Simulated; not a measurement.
**Lattice vibrations of NbN at Γ at 22 GPa**

Computed with DFT PBEsol, scalar-relativistic, plane waves, PAW. Cutoff 420 eV, 18×18×8 k-points (Γ-centred), Fermi-Dirac smearing of 0.15 eV. No spin polarisation. Phonons by linear response, acoustic sum rule imposed.

The cell, relaxed at 22 GPa:
```xyz
4
Lattice="2.9039 0.0000 0.0000 -1.4519 2.5148 0.0000 0.0000 0.0000 5.4020" Properties=species:S:1:pos:R:3 pbc="T T T"
Nb    0.0000    1.6765    1.3505
Nb    1.4519    0.8383    4.0515
N     0.0000    0.0000    0.0000
N     0.0000    0.0000    2.7010
```

In a metal, frequencies and elastic constants depend on the k mesh and the smearing, soft modes and shear constants most. Other phases may be more stable at this pressure.

Optical modes at Γ; i marks an imaginary frequency:
```tsv
frequency (THz)	degeneracy
6.03	2
11.07	1
15.61	2
16.28	2
21.03	1
21.63	1
```

All 9 optical modes at Γ are real: no displacement of atoms at fixed cell lowers the energy to second order. Strains and modes at other wave vectors aren't tested by this run.

This form isn't the usual stable structure of the compound at low pressure.

Cost: 1 run of about 1.7 core-minutes, on AMD EPYC 9R45 (Zen 5) (shared hosts).